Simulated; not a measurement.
# Te2Pt (P-3m1): cell relaxations under several functionals, by script

Wanted for Te2Pt (P-3m1): cell relaxations under several functionals.

The COD entry's cell or inner coordinates are ideal or old and differ from later refinements, so a difference from it is no clean test against experiment.

Computed with an electronic-structure code through its Python package. The levels of theory stand in the script.

**1. Starting point**

It takes space group P-3m1 (No. 164, trigonal). Conventional cell: a = 4.010 Å, b = 4.010 Å, c = 5.201 Å, α = 90.00°, β = 90.00°, γ = 120.00°. Around Te (site symmetry 3m) lie 3 Pt at 2.66 Å. Pt (site symmetry -3m) is surrounded by 6 Te at 2.66 Å.

The script holds or builds the structure itself.

**2. The script**

Input file te2pt_lattice.py:

```python
import warnings

import dft as az
import numpy as np

SMEARING = "fermi_dirac"
WIDTH_EV = 0.15
CUTOFF = 420
SCF_TOL = 1e-09
MESH = (11, 11, 8)
FORCE_TOL = 0.02

def edges_and_angles(cell):
    cell = np.asarray(cell)
    a, b, c = np.linalg.norm(cell, axis=1)
    cosines = cell[1] @ cell[2] / (b * c), cell[0] @ cell[2] / (a * c), cell[0] @ cell[1] / (a * b)
    return (a, b, c, *np.degrees(np.arccos(cosines)))

warnings.simplefilter("ignore", az.DeckWarning)

te2pt = (
    az.Lattice.from_parameters(4.01, 4.01, 5.201, alpha=90.0, beta=90.0, gamma=120.0)
    .atom("Te", [1 / 3, 2 / 3, 0.25])
    .atom("Te", [2 / 3, 1 / 3, 0.75])
    .atom("Pt", [0.0, 0.0, 0.0])
)

job = (
    te2pt.calculation()
    .occupations(SMEARING, width=WIDTH_EV)
    .basis(CUTOFF)
    .scf(tolerance=SCF_TOL)
    .kpoints(*MESH)
    .relax(cell=True, force_tolerance=FORCE_TOL)
)

levels = [("pbe", "d4"), ("lda", "none"), ("pbesol", "none")]
print("level            a       b       c    alpha   beta  gamma  V/atom  steps")
for name, dispersion in levels:
    seen = []
    run = job.functional(name, dispersion=dispersion).session().plan()
    res = run.execute(on_event=lambda e: seen.append(e) if e["event"] == "relax_step" else None)
    cell = res.lattice.cell_ang
    label = name if dispersion == "none" else f"{name}+{dispersion}"
    print("{:13s} {:7.4f} {:7.4f} {:7.4f} {:6.2f} {:6.2f} {:6.2f}".format(label, *edges_and_angles(cell)), f"{abs(np.linalg.det(cell)) / len(res.lattice.sites):7.3f} {len(seen):5d}")
```

**3. The input behind the calls**

The engine receives this input (first run):

```yaml
crystal:
  lattice:
    a: 4.01
    b: 4.01
    c: 5.201
    alpha: 90.0
    beta: 90.0
    gamma: 120.0
  atoms:
    - { symbol: Te, position: [0.3333333333333333, 0.6666666666666666, 0.25] }
    - { symbol: Te, position: [0.6666666666666666, 0.3333333333333333, 0.75] }
    - { symbol: Pt, position: [0.0, 0.0, 0.0] }
basis:
  ecutwfc: 420.0
kpoints:
  mp_grid:
    grid: [11, 11, 8]
hamiltonian:
  xc: pbe
  dispersion: d4
scf:
  convergence:
    dr2_threshold: 1.0e-09
  occupations:
    method: fermi_dirac
    width: 0.15
relax:
  f_tol: 0.02
  cell: {}
```

**4. The run**

Launch:

```sh
$ python te2pt_lattice.py
```

Output:

```text
level            a       b       c    alpha   beta  gamma  V/atom  steps
pbe+d4         4.0516  4.0516  5.1016  90.00  90.00 120.00  24.175     6
lda            4.0185  4.0185  5.0997  90.00  90.00 120.00  23.773     7
pbesol         4.0439  4.0439  5.1385  90.00  90.00 120.00  24.257     6
```

Run time: 3.5 min. Hardware: 1 thread of Arm Neoverse V1, shared host; peak memory 0.57 GiB.

**5. Inputs of later runs**

The engine's inputs for the other runs:

Run 2, against run 1:

```diff
@@ -19,2 +19,2 @@
-  xc: pbe
-  dispersion: d4
+  xc: lda
+  dispersion: none
```

Run 3, against run 1:

```diff
@@ -19,2 +19,2 @@
-  xc: pbe
-  dispersion: d4
+  xc: pbesol
+  dispersion: none
```

**6. The runs side by side**

One row for each of the 3 runs:

| run | functional | dispersion | energy (eV/atom) | final volume (Å³/atom) | pressure (GPa) | SCF cycles in all | CPU time (s) |
| --- | --- | --- | --- | --- | --- | --- | --- |
| 1 | pbe | d4 | -8828.6301 | 24.18 | 0.02 | 45 | 67 |
| 2 | lda | none | -8633.5604 | 23.77 | 0.00 | 50 | 73 |
| 3 | pbesol | none | -8729.3730 | 24.26 | 0.00 | 43 | 65 |

Energies are free energies F = E - TS of the smeared occupations. Totals hang on method, basis and potentials, so only like runs compare.

**7. Path of the relaxation of run 1**

The steps of the relaxation:

| step | E - E(step 1) (eV/cell) | largest force component (eV/Å) | pressure (GPa) | volume (Å³) |
| --- | --- | --- | --- | --- |
| 1 | 0.0000 | 1.0669 | 4.94 | 72.43 |
| 2 | 0.0600 | 1.1619 | -4.81 | 74.25 |
| 3 | -0.0984 | 0.1204 | -0.69 | 73.04 |
| 4 | -0.1012 | 0.0222 | -0.04 | 72.56 |
| 5 | -0.1014 | 0.0004 | 0.02 | 72.53 |
| 6 | -0.1014 | 0.0003 | 0.02 | 72.53 |

Step 1 is the start. Step 6 repeats the geometry before it on a plane-wave basis chosen anew for that cell, so its energy need not be comparable with the rows above. Step 2 was tried and not accepted.

|  | before | after | change |
| --- | --- | --- | --- |
| a (Å) | 4.010 | 4.052 | +1.0 % |
| b (Å) | 4.010 | 4.052 | +1.0 % |
| c (Å) | 5.201 | 5.102 | -1.9 % |
| volume (Å³/atom) | 24.14 | 24.18 | +0.1 % |
| shortest distance (Å) | 2.655 | 2.707 | +2.0 % |
| space group (0.01 Å) | P-3m1 | P-3m1 | same |

Forces and stress were held to the start's 12 operations: a distortion of lower symmetry was not tested.

**8. Path of the relaxation of run 3**

Relaxation path:

| step | energy from step 1 (eV/cell) | largest force component (eV/Å) | pressure (GPa) | volume (Å³) |
| --- | --- | --- | --- | --- |
| 1 | 0.0000 | 0.7791 | 4.08 | 72.43 |
| 2 | 0.1423 | 1.3094 | -4.84 | 73.68 |
| 3 | -0.0524 | 0.1256 | -1.02 | 73.64 |
| 4 | -0.0556 | 0.0292 | 0.12 | 72.64 |
| 5 | -0.0558 | 0.0089 | 0.00 | 72.77 |
| 6 | -0.0558 | 0.0089 | 0.00 | 72.77 |

Step 1 is the start. Step 6 repeats the geometry before it on a plane-wave basis chosen anew for that cell, so its energy need not be comparable with the rows above. Step 2 was tried and not accepted.

|  | before | after | change |
| --- | --- | --- | --- |
| a (Å) | 4.010 | 4.044 | +0.8 % |
| b (Å) | 4.010 | 4.044 | +0.8 % |
| c (Å) | 5.201 | 5.139 | -1.2 % |
| volume (Å³/atom) | 24.14 | 24.26 | +0.5 % |
| shortest distance (Å) | 2.655 | 2.696 | +1.5 % |
| space group (0.01 Å) | P-3m1 | P-3m1 | same |

The run keeps the 12 symmetry operations of the start, so it could not have lowered the symmetry.

**9. Results**

| quantity | value |
| --- | --- |
| runs compared | 3 |
| relaxed volume | 23.77 (lda) to 24.26 Å³/atom (pbesol) |

From smallest to largest: LDA (23.77 Å³ an atom, -1.5 % against the start), PBE+D4 (24.18 Å³ an atom, +0.1 % against the start) and PBEsol (24.26 Å³ an atom, +0.5 % against the start). The spread is 2.0 % in volume. In run 1, the volume grew by 0.1 % over 3 moves, and the space group stayed P-3m1. In run 3, over 3 moves the cell grew by 0.5 % in volume, and the space group stayed P-3m1. Reading the output:
- The program warned that this SCF threshold is loose for forces or stresses.
- Of the deposited cell: the entry's cell lengths or inner coordinates differ somewhat from later room-temperature determinations.
- Spin-orbit coupling, which matters for elements this heavy, is left out.
